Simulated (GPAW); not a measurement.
Runs of GPAW 26.7.0 on TiSe2. It takes space group P-3m1 (No. 164, trigonal). Conventional cell: a = 3.536 Å, b = 3.536 Å, c = 6.004 Å, α = 90.00°, β = 90.00°, γ = 120.00°. Around Se (site symmetry 3m) lie 3 Ti at 2.55 Å. Ti (site symmetry -3m) has 6 Se at 2.55 Å as nearest neighbours. 

```csv
task,level,potentials or basis,spin,cell,optimizer,fmax,max steps,older calculator (legacy_gpaw),band path,gap on the mesh (eV),pressure (GPa),relaxed volume (Å³/atom),largest force (eV/Å)
relaxation of cell and atoms,BP86+D3(BJ),"PAW data sets generated in the run's folder for this functional, pw",off,relaxed,LBFGS,0.01 eV/Å,60,-,-,none,0.0,18.97,-
relaxation of cell and atoms,LDA,"the program's PAW data sets (release 1.2.1) made for this functional, pw",off,relaxed,FIRE,0.02 eV/Å,60,-,-,none,0.1,19.68,0.02
band structure,optB88-vdW,"GPAW PAW data sets (gpaw-data 1.2.1), pw","SOC, no magnetisation",as given,-,-,-,yes,"GMKGALHA,LM,KH",-,-,-,0.25
band structure,TASK,"GPAW PAW data sets (gpaw-data 1.2.1), pw","SOC, no magnetisation",as given,-,-,-,-,"GMKGALHA,LM,KH",-,(a),-,(b)
relaxation of cell and atoms,AM05,"PAW data sets generated in the run's folder for this functional, pw",off,relaxed,LBFGS,0.02 eV/Å,100,-,-,none,0.0,21.60,-
```

Alike in all rows: k mesh 6 × 6 × 3; cutoff (eV) 600; smearing fermi-dirac 0.05 eV.

Problem. Estimate the missing entries.

Solution. (a) 8.5; (b) 0.17.

Caveats: the real-space grid changes only in steps as the cell moves (some runs); spin-orbit coupling was added after a scalar SCF, so levels and gaps hold it while energy, forces, pressure and moments don't (some runs); this program's spin-orbit splittings come out too wide for heavy elements (some runs); the PAW data sets were made with another functional, which shifts forces and pressure a little (some runs); the volume moved by -12 % from the deposited cell, more than functionals usually miss (some runs); this functional lacks dispersion, which binds the layers, so the pressure and a relaxed spacing across them are unreliable (some runs).

A k mesh can miss the band edges, and rows without SOC leave out spin-orbit coupling on Se.

A gap of «none» marks a metal or a gap under the smearing width.

Wall-clock times with 3 atoms in the input: optB88-vdW band structure, 44 s; BP86+D3(BJ) cell relaxation, 1.8 min; TASK band structure, 2.2 min; AM05 cell relaxation, 2.6 min; LDA cell relaxation, 7.9 min. They ran on one thread of Arm Neoverse V2. Each time covers all that its run computed. The hosts were shared, so the times are rough.
